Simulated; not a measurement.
The system is GdCo2B2.

```xyz
5
Lattice="-1.7865 1.7865 4.7700 1.7865 -1.7865 4.7700 1.7865 1.7865 -4.7700" Properties=species:S:1:pos:R:3 pbc="T T T"
Gd    0.0000    0.0000    0.0000
Co    1.7865    0.0000    2.3850
Co    0.0000    1.7865    2.3850
B     0.0000    0.0000    5.9625
B     0.0000    0.0000    3.5775
```

| Quantity | Value |
| --- | --- |
| Program | unnamed code |
| Task | single point |
| Functional | PBE |
| Potentials or basis | built-in PAW |
| Cutoff | 420 eV (not typed: the program's choice for these potentials) |
| k mesh | 10 × 10 × 10 |
| Occupations | fermi-dirac, width 0.05 eV |
| Spin | collinear spin, ferromagnetic start |
| Starting moments | [7.0, 2.0, 2.0, 0.0, 0.0] μB |

On this cell: pressure -10.0 GPa; largest force 1.577 eV/Å; net moment 7.04 μB per cell; site moments Gd +6.93; Co -0.02; B -0.01 μB; band gap on the k mesh none (metal or under the smearing width).

The same run follows on a disturbed copy (atoms moved at random, drawn with an rms of 0.05 Å):

```
Gd Co B
1.0
    -1.78650    1.78650    4.77000
     1.78650   -1.78650    4.77000
     1.78650    1.78650   -4.77000
Gd Co B
1 2 2
Direct
  0.99722 0.00687 0.00200
  0.24789 0.75009 0.50639
  0.74827 0.24538 0.50218
  0.62622 0.62320 0.99433
  0.36896 0.38342 0.00052
```

What changes?

The energy (extrapolated to zero smearing) moves by +2.4 meV/atom; pressure -9.6 GPa; largest force 1.904 eV/Å; net moment 7.04 μB per cell; site moments Gd +6.92; Co -0.02; B -0.01 μB; band gap on the k mesh none (metal or under the smearing width).

Forces in eV/Å, atoms in the order of the input:
```
Gd  -0.097  0.037 -0.310
Co  -0.092 -0.100  0.501
Co   0.085 -0.140  0.499
B    0.226  0.025  1.202
B   -0.122  0.177 -1.892
```

Stress tensor (GPa, compression positive):
```
 -7.66  -0.02  -0.02
 -0.02  -7.60  -0.05
 -0.02  -0.05 -13.43
```

Caveats: spin-orbit coupling is left out, which moves the levels of the heavy elements; the cell's inner coordinates are idealised or old, which leaves forces on the atoms; without U or exact exchange the f levels are misplaced, which can shift volumes.

Run times: of two timed runs behind this (PBE single point; inputs of 5 atoms), the shorter took 27 s of wall time and the longer 2.8 min, on 2 threads of AMD EPYC 7B13 (Zen 3). Launch command: `dft run input.yaml --threads 2 --pin off --max-ram 5120MiB --backend cpu --events-out ev --progress --plain --runs-dir out`. The hosts were shared, and the program was a development build.
